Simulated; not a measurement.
**Electric field gradients in La2O3**

The cell is a computed structure from the Materials Project (it need not be an observed phase), atoms as given.

```cif
data_La2O3
_symmetry_space_group_name_H-M 'C2/m'
_symmetry_Int_Tables_number 12
_cell_length_a 14.7637
_cell_length_b 3.7981
_cell_length_c 9.2243
_cell_angle_alpha 90.000
_cell_angle_beta 100.304
_cell_angle_gamma 90.000
loop_
_atom_site_label
_atom_site_type_symbol
_atom_site_symmetry_multiplicity
_atom_site_Wyckoff_symbol
_atom_site_fract_x
_atom_site_fract_y
_atom_site_fract_z
La1 La 4 i 0.3096 0.0000 0.8617
La2 La 4 i 0.6345 0.0000 0.4925
La4 La 4 i 0.0330 0.0000 0.8120
O7 O 4 i 0.2003 0.0000 0.6273
O8 O 4 i 0.1281 0.0000 0.2863
O9 O 4 i 0.5258 0.0000 0.6566
O10 O 4 i 0.1759 0.0000 0.9749
O15 O 2 b 0.5000 0.0000 0.0000
```

One atom of each set is listed; the run and its k-mesh use a cell of 15 atoms with edges of 7.62, 7.62, 9.22 Å.

All values are calculated (DFT, r2SCAN, plane waves and PAW (field gradients read without the response of the frozen cores, which leaves them typically 4 to 6 % off), scalar-relativistic, 500 eV cutoff, Γ-centred 6×6×3 k-points, Fermi–Dirac smearing 0.02 eV), not measured.

V_zz is the principal component of the electric field gradient with the largest magnitude, η = (V_xx − V_yy)/V_zz and C_Q = eQV_zz/h.

139La: I = 7/2, Q = 206.0 mb; O-17: I = 5/2, Q = -25.58 mb. Quadrupole moments are those of Pyykkö's year-2017 table.

| site | atoms | first shell | V_zz (10²¹ V/m²) | η | C_Q (MHz) |
| --- | --- | --- | --- | --- | --- |
| La1 | 2 | 7 O at 2.39–2.87 Å | 9.50 | 0.46 | 47.3 |
| La2 | 2 | 7 O at 2.38–2.85 Å | 4.74 | 0.50 | 23.6 |
| La4 | 2 | 6 O at 2.36–2.67 Å | 19.87 | 0.75 | 99.0 |
| O7 | 2 | 3 La at 2.38–2.46 Å; also 2 La at 2.85–3.24 Å | 2.63 | 0.42 | -1.63 |
| O8 | 2 | 5 La at 2.39–2.68 Å | -2.06 | 0.34 | 1.28 |
| O9 | 2 | 4 La at 2.37–2.52 Å | 0.69 | 0.36 | -0.428 |
| O10 | 2 | 4 La at 2.36–2.41 Å | -0.87 | 0.17 | 0.537 |
| O15 | 1 | 6 La at 2.67–2.87 Å | -1.33 | 0.92 | 0.822 |

At O7 V_zz stands upright on the plane through its three neighbours (within 1°). At O8 V_zz points along its shortest bond, to La (within 6°).

Without spin–orbit coupling (the program notes it for La) the gradients can shift by some per cent, and by up to a factor of two, as the program warns.

The run took 81 s of wall time (81 s of CPU time) and 1.4 GiB at its peak, on 1 thread of Intel Xeon Platinum 8488C (Sapphire Rapids) (x86_64; 16 cores open to the job, memory cap 3.0 GiB, no GPU), a shared host with a load of 0.2 a core.
